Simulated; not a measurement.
# Energy landscape near a SrIr2 structure

Computed with DFT PBEsol, scalar-relativistic, plane waves, PAW.

Cutoff 420 eV; k points 8×8×8 on the computed 6-atom cell (Γ-centred); Gaussian smearing, width 0.10 eV; no spin polarisation.

Reference cell:

```yaml
crystal:
  lattice:
    - [0.00000, 3.92450, 3.92450]
    - [3.92450, 0.00000, 3.92450]
    - [3.92450, 3.92450, 0.00000]
  atoms:
    - { symbol: Sr, position: [0.50000, 0.50000, 0.50000] }
    - { symbol: Sr, position: [0.75000, 0.75000, 0.75000] }
    - { symbol: Ir, position: [0.12500, 0.12500, 0.12500] }
    - { symbol: Ir, position: [0.62500, 0.12500, 0.12500] }
    - { symbol: Ir, position: [0.12500, 0.12500, 0.62500] }
    - { symbol: Ir, position: [0.12500, 0.62500, 0.12500] }
```

Each variant moves atoms of this cell by the vectors given, if any (Å), and then applies a symmetric strain (tensor components, Cartesian axes). The reference cell isn't relaxed at this level. Energies are per atom at zero smearing, counted from the reference cell. Pressure is positive in compression.

1. no strain; moves: Ir6 (-0.104, 0.010, -0.108)
2. no strain; moves: Ir5 (0.036, 0.024, 0.012)
3. strain (xx yy zz yz xz xy, %) -2.37 -2.37 3.63 0.00 0.00 -3.99; moves: Sr1 (0.000, 0.000, -0.086); Sr2 (0.000, 0.000, 0.086); Ir3 (-0.107, 0.107, 0.000); Ir4 (-0.136, -0.136, 0.000); Ir5 (0.107, -0.107, 0.000); Ir6 (0.136, 0.136, 0.000)
4. strain (xx yy zz yz xz xy, %) 1.39 1.39 1.39 0.00 0.00 0.00
5. strain (xx yy zz yz xz xy, %) 3.86 3.86 3.86 0.00 0.00 0.00
6. strain (xx yy zz yz xz xy, %) -1.93 -1.93 -1.93 0.00 0.00 0.00
7. strain (xx yy zz yz xz xy, %) 2.91 4.38 6.65 -1.45 -0.52 0.58; moves: Sr1 (0.004, -0.139, 0.204); Sr2 (-0.009, -0.092, -0.295); Ir3 (0.186, 0.271, 0.118); Ir4 (-0.159, -0.160, 0.058); Ir5 (0.078, 0.074, -0.130); Ir6 (-0.099, 0.047, 0.046)
8. strain (xx yy zz yz xz xy, %) 3.30 3.30 3.30 0.00 0.00 0.00
9. no strain; moves: Sr2 (0.128, -0.106, -0.152)
10. strain (xx yy zz yz xz xy, %) 0.33 0.33 0.33 0.00 0.00 0.00
11. strain (xx yy zz yz xz xy, %) 4.66 4.66 4.66 0.00 0.00 0.00
12. strain (xx yy zz yz xz xy, %) -3.13 -3.13 -3.13 0.00 0.00 0.00

The reference cell has pressure -11.15 GPa, largest force 0.000 eV/Å and no gap (metal).

```tsv
variant	ΔE (meV/atom)	P (GPa)	largest force (eV/Å)	space group
1	5.1	-10.52	0.61	P1
2	0.4	-11.11	0.15	P1
3	40.7	-6.41	0.96	I2_12_12_1
4	70.6	-15.22	0.00	Fd-3m
5	247.9	-20.28	0.00	Fd-3m
6	-54.4	-3.61	0.00	Fd-3m
7	346.7	-16.56	1.52	P1
8	202.7	-19.35	0.00	Fd-3m
9	24.8	-10.63	1.35	P1
10	14.5	-12.20	0.00	Fd-3m
11	316.1	-21.43	0.00	Fd-3m
12	-57.5	2.44	0.00	Fd-3m
```

Variants 6, 12 lie under the reference cell, which is therefore no minimum at this level.

Spin-orbit coupling is left out, which matters for the bands of heavy elements.

Time and hardware: 13 timed runs behind this (PBEsol single point; inputs of 6 atoms) needed 6.3 s to 1.9 min of wall time each (median 7.8 s), on one thread of Arm Neoverse V2 (where recorded). Some hosts were shared, so the times are rough. The program was a development build.
